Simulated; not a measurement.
Density of states of AlCr2 (I4/mmm, a = 2.955 Å, b = 2.955 Å, c = 8.651 Å, α = 90.00°, β = 90.00°, γ = 90.00°), in states per eV and primitive cell, averaged over bins of 0.4 eV. All numbers below come from DFT PBE, scalar-relativistic, plane waves, PAW.

Plane waves to 420 eV, a k mesh through Γ of 20×20×20 on the computed 3-atom cell and Gaussian smearing (0.10 eV); no spin polarisation.

The cell is relaxed at this level. The states (both spins) are summed by tetrahedra on a 30×30×30 mesh at the self-consistent density. Energies are bin centres; the table starts no lower than −8 eV and ends at 6 eV, or lower where the solved bands end.

It is a metal at this level.

| E − E_F (eV) | total | Cr 3d | Al 3p | Cr 4s | Al 3s |
| --- | --- | --- | --- | --- | --- |
| -7.85 | 0.42 | 0.03 | 0.09 | 0.13 | 0.15 |
| -7.45 | 0.43 | 0.04 | 0.11 | 0.11 | 0.15 |
| -7.05 | 0.45 | 0.06 | 0.13 | 0.10 | 0.15 |
| -6.65 | 0.47 | 0.08 | 0.14 | 0.08 | 0.16 |
| -6.25 | 0.54 | 0.12 | 0.15 | 0.08 | 0.17 |
| -5.85 | 0.72 | 0.19 | 0.18 | 0.10 | 0.24 |
| -5.45 | 0.63 | 0.19 | 0.17 | 0.08 | 0.17 |
| -5.05 | 0.57 | 0.18 | 0.18 | 0.08 | 0.11 |
| -4.65 | 0.89 | 0.33 | 0.32 | 0.12 | 0.10 |
| -4.25 | 1.18 | 0.52 | 0.38 | 0.14 | 0.10 |
| -3.85 | 1.26 | 0.65 | 0.41 | 0.13 | 0.05 |
| -3.45 | 1.91 | 1.24 | 0.42 | 0.16 | 0.05 |
| -3.05 | 3.04 | 2.35 | 0.43 | 0.16 | 0.06 |
| -2.65 | 2.30 | 1.75 | 0.43 | 0.06 | 0.02 |
| -2.25 | 4.28 | 3.50 | 0.43 | 0.22 | 0.05 |
| -1.85 | 2.97 | 2.48 | 0.32 | 0.09 | 0.03 |
| -1.45 | 5.18 | 4.40 | 0.52 | 0.13 | 0.03 |
| -1.05 | 4.24 | 3.49 | 0.53 | 0.10 | 0.03 |
| -0.65 | 2.23 | 2.04 | 0.10 | 0.03 | 0.01 |
| -0.25 | 2.61 | 2.43 | 0.09 | 0.02 | 0.01 |
| 0.15 | 2.21 | 2.06 | 0.07 | 0.01 | 0.01 |
| 0.55 | 2.04 | 1.85 | 0.09 | 0.02 | 0.01 |
| 0.95 | 2.90 | 2.64 | 0.12 | 0.06 | 0.01 |
| 1.35 | 4.38 | 4.12 | 0.10 | 0.05 | 0.06 |
| 1.75 | 5.80 | 5.27 | 0.31 | 0.09 | 0.08 |
| 2.15 | 3.85 | 3.19 | 0.38 | 0.14 | 0.06 |
| 2.55 | 1.87 | 1.19 | 0.35 | 0.14 | 0.10 |
| 2.95 | 1.63 | 0.82 | 0.38 | 0.12 | 0.16 |
| 3.35 | 1.36 | 0.49 | 0.38 | 0.13 | 0.17 |
| 3.75 | 0.73 | 0.22 | 0.27 | 0.06 | 0.07 |
| 4.15 | 0.51 | 0.13 | 0.20 | 0.03 | 0.08 |

The columns after the total are the main Löwdin projections on the occupied valence shells of the potentials; 1 other is left out. The rest of the total lies in those, in shells that are empty in the free atom, which aren't projected, and between the atoms.

Spin polarisation was left out, and a magnetic state may lie lower.

A ferromagnetic start lost its moments in a first run, so spin was left out; other magnetic orders weren't tried.

Whether AlCr2 exists in this form wasn't checked.

Cost: 1 run of about 1.8 core-minutes, on Arm Neoverse V2 (shared hosts).